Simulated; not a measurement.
# Ta2C (012): surface energy and levels

This session takes Ta2C and sets out to compute energy, relaxation and work function or band edges of the (012) face.

Method: DFT PBE, scalar-relativistic, plane waves, PAW.

1 further run of the same task is left out (set aside as unsound or not needed). Runs told in other sessions of the task aren't counted.

## 1. The structure to begin with

The structure is trigonal, space group P-3m1 (No. 164). The conventional cell has a = 3.122 Å, b = 3.122 Å, c = 4.962 Å, α = 90.00°, β = 90.00°, γ = 120.00°. Ta (site symmetry 3m) has 3 C at 2.20 Å in its first shell of neighbours. Around C (site symmetry -3m) lie 6 Ta at 2.20 Å.

Coordinates:

```xyz
3
Lattice="3.1216 0.0000 0.0000 -1.5608 2.7034 0.0000 0.0000 0.0000 4.9616" Properties=species:S:1:pos:R:3 pbc="T T T"
Ta    0.0000    1.8023    1.2547
Ta    1.5608    0.9011    3.7069
C     0.0000    0.0000    0.0000
```

It is the result of an earlier relaxation at this level (volume 13.96 Å³/atom; gap on the mesh: none (metal)).

## 2. The bulk in the cell of the plane

input.yaml

```yaml
crystal:
  lattice:
    - [3.1216111256, 0.0, 0.0]
    - [0.0, 7.3383188794, 0.0]
    - [1.5608055628, -1.9918300457, 1.8278279688]
  atoms:
    - { symbol: Ta, position: [0.4137790661, 0.2528876005, 0.1724418677] }
    - { symbol: Ta, position: [0.5862209339, 0.7471123995, 0.8275581323] }
    - { symbol: C, position: [0.0, 0.0, 0.0] }
basis:
  ecutwfc: 420
kpoints:
  mp_grid: { grid: [11, 5, 19] }
hamiltonian:
  xc: pbe
scf:
  occupations: { method: gaussian, width: 0.1 }
output:
  forces: true
  stress: true
  eigenvalues: true
```

Run with:

```sh
dft run input.yaml --threads 8 --pin off --max-ram 15360MiB --backend cpu --events-out ev --progress --plain --runs-dir out
```

The log of the run, shortened:

```text
Warning: crystal.symmetry: narrowed to the stabiliser of the k-point mesh — unitary ops 12 → 2; excluded 10 operations that carry a point of the 11×5×19 mesh (shift [0, 0, 0]) off the mesh (the run samples exactly the mesh kpoints.mp_grid names, as under crystal.symmetry.detect: false, [...]
Warning: RAYON_NUM_THREADS=8 ignored (pool sized by the plan → 8); use --threads N
[...]
Pseudopotentials: kind: paw
Pseudopotential: Ta, paw, valence charge 13, recommended cutoff 420 eV (normal), Ta.paw
Pseudopotential: C, paw, valence charge 4, recommended cutoff 420 eV (normal), C.paw
Functional definition: PBE
[...]
Crystal: 3 atoms, lattice volume = 41.871 Å³
Basis set: ecut = 420 eV, 809 PW (Γ), exchange–correlation on 48×100×48 points (8 copies of the dense FFT grid, shifted against one another)
[...]
SCF converged after 6 iterations
Free energy (F): -20117.296966 eV
[...]
E sigma→0 (E₀):  -20117.295049 eV
Entropy (-TS):   -0.003834 eV (-1.278 meV/atom)
Fermi energy:    18.260748 eV
[...]
--- Forces (eV/Å), atoms counted from 1 ---
  atom   1  Ta    -0.00055332    -0.02720227    -0.02400220
  atom   2  Ta     0.00055332     0.02720227     0.02400220
  atom   3  C      0.00000000     0.00000000     0.00000000
[...]
--- Stress (GPa, compression-positive) ---
       -0.150581       0.019415       0.019559
        0.019415       0.068735      -0.071841
        0.019559      -0.071841       0.121965
  P = ⅓ Tr σ = 0.0134 GPa (0.134 kbar)
--- Band table (eV; the first three rows and the last of 523) ---
  k-point 0: bands = ["-49.6209", "-49.5571", "-16.5734", "-15.9314", "-15.9301", "-15.8243", "-15.8230", "-15.7391", "5.3110", "11.4954", "14.7045", "14.7050", "15.1533", "18.2638", "18.7611", "18.7611", "19.3606", "19.3613", "20.5662"]
[...]
```

Run time: 2.9 s. Hardware: 8 threads of Arm Neoverse V1, shared host; peak memory 0.64 GiB.

The bulk reference has the slab's in-plane cell, mesh and smearing. Its energy with the smearing taken to zero: -6705.7650 eV/atom.

## 3. Cutting the (012) slab

Miller indices refer to the conventional cell of the relaxed bulk, P-3m1 (No. 164): a = 3.122 Å, b = 3.122 Å, c = 4.962 Å, α = 90.00°, β = 90.00°, γ = 120.00°.

The slab is a (012) slab, 10.7 Å thick as cut, with 15 Å of vacuum; its outer planes are C (top) and Ta (bottom).

The slab as cut. Its planes from the bottom up:

```csv
plane,atoms per cell,height over the lowest (Å)
1,Ta,0.00
2,Ta2C,1.51
3,Ta2C,3.34
4,Ta2C,5.17
5,Ta2C,7.00
6,Ta2C,8.82
7,TaC,10.49
```

(Continued in part 2 of 3.)
